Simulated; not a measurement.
Relaxing Hf₃Te₂

Computed with DFT r2SCAN, scalar-relativistic, plane waves, PAW.

The start is a database structure of Hf₃Te₂, space group I4/mmm (No. 139).

The final relaxation ran on this input, with the default PAW datasets:

```yaml
crystal:
  lattice:
    - [-1.8418260314, 1.8418260314, 9.3584356443]
    - [1.8418260314, -1.8418260314, 9.3584356443]
    - [1.8418260314, 1.8418260314, -9.3584356443]
  atoms:
    - { symbol: Hf, position: [0.9075946, 0.9075946, 0.0] }
    - { symbol: Hf, position: [0.09240541, 0.09240541, 0.0] }
    - { symbol: Hf, position: [0.5, 0.5, 0.0] }
    - { symbol: Te, position: [0.33751677, 0.33751677, 0.0] }
    - { symbol: Te, position: [0.66248323, 0.66248323, 0.0] }
basis:
  ecutwfc: 500
kpoints:
  mp_grid: { grid: [14, 14, 14] }
hamiltonian:
  xc: r2scan
scf:
  occupations: { method: gaussian, width: 0.1 }
output:
  forces: true
  stress: true
  eigenvalues: true
  write_density: true
  write_potential: true
  elf: true
  volumetric_format: npy
relax:
  adjacent_minimum: "off"
  f_tol: 0.01
  max_steps: 80
  cell: { stress_tol: 0.05 }
```

Launched as:

```bash
dft run input.yaml --threads 4 --pin off --max-ram 10240MiB --backend cpu --events-out ev --progress --plain --runs-dir out
```

Time: 3 min on 4 threads of Intel(R) Xeon(R) 6975P-C (Granite Rapids), on a shared host, peak memory 2.2 GiB.

The program printed at the end:

```
SCF converged after 5 iterations
Free energy (F): -61192.324675 eV
Harris-Foulkes:  -61192.324675 eV  (|F-HF|=2.18e-11)
Internal energy: -61192.312078 eV  (E = F + TS)
E sigma→0 (E₀):  -61192.318376 eV
Entropy (-TS):   -0.012597 eV (-2.519 meV/atom)
Fermi energy:    15.249835 eV
--- Per-component energies (eV) ---
  E_band       = -657.490702
  E_kinetic    = 1633.127760
  E_local      = -24381.819536  (includes V_loc(G=0)·N_el)
  E_nonlocal   = -4367.454242
  E_hartree    = 12010.116030
  E_xc         = -1080.781130
  E_vxc        = -1103.405975  (∫ρ·V_xc dr)
  E_paw        = -30227.480224  (= ΣΔE_a)
  E_vpaw       = 3485.083184  (= ΣTr[D̂ρ^β])
  E_aug_tail   = -0.000073  (compensation charges beyond the density's cutoff)
  E_vtau       = 56.745823  (kinetic-family band-sum trace: ∫τ·v_τ [+ j·A + Jᵃ·Aᵃ] dr)
  E_ewald      = -14779.554941
  E_core_change = 1.534276  (= ΣΔE_core)
  E_smearing   = -0.012597  (= −TS)
  E_closure    =  0.000000  (closes the sum)
  Σ components = -61192.324675   (vs F -61192.324675, Δ=0.00e0)
--- Forces (eV/Å), atoms counted from 1 ---
  atom   1  Hf     0.00000000     0.00000000    -0.00119531
  atom   2  Hf     0.00000000     0.00000000     0.00119531
  atom   3  Hf     0.00000000     0.00000000     0.00000000
  atom   4  Te     0.00000000     0.00000000     0.00301738
  atom   5  Te     0.00000000     0.00000000    -0.00301738
  max |Σ_I F_I| component: 1.08e-18 eV/Å
--- Stress (GPa, compression-positive) ---
       -0.008066       0.000000       0.000000
        0.000000      -0.008066       0.000000
        0.000000       0.000000       0.013335
  P = ⅓ Tr σ = -0.0009 GPa (-0.009 kbar)
--- Relaxed structure (3 steps of the walk, 2 accepted, 1 SCFs on fresh bases) ---
  F+E_penalty+E_count = -61192.32467479 eV   max|allowed force component| = 3.017e-3 eV/Å   (the final SCF, on the basis selected at the relaxed cell)
  cell:  # Å, volume = 128.3367 Å³
    - [-1.848619, 1.848619, 9.388495]
    - [1.848619, -1.848619, 9.388495]
    - [1.848619, 1.848619, -9.388495]
  atoms:
    - { symbol: Hf, position: [0.908902, 0.908902, 0.000000] }
    - { symbol: Hf, position: [0.091098, 0.091098, 0.000000] }
    - { symbol: Hf, position: [0.5, 0.5, 0.000000] }
    - { symbol: Te, position: [0.338608, 0.338608, 0.000000] }
    - { symbol: Te, position: [0.661392, 0.661392, 0.000000] }
```

Absolute energies hang on the potentials; compare differences alone.

The result has space group I4/mmm (No. 139). Hf on Wyckoff site e (2 atoms of the primitive cell) is coordinated by 4 Te at 2.93 Å, 4 Hf at 3.12 Å, 1 Hf at 3.42 Å and 4 Hf at 3.70 Å; around Hf on Wyckoff site b (1 atom of the primitive cell) lie 2 Te at 3.03 Å, 8 Hf at 3.12 Å and 4 Hf at 3.70 Å; Te is coordinated by 5 Hf at 2.93–3.03 Å.

Against the elements it lies at -0.70 eV/atom. Formation energies are uncorrected and refer to the elements' standard structures at the same level.

For metals, differences of a few meV/atom aren't resolved. Weakly bound directions are ill-defined at this level, which has no dispersion term. Spin–orbit coupling is left out.

Symmetry constrained the relaxation, so the result can be a saddle point.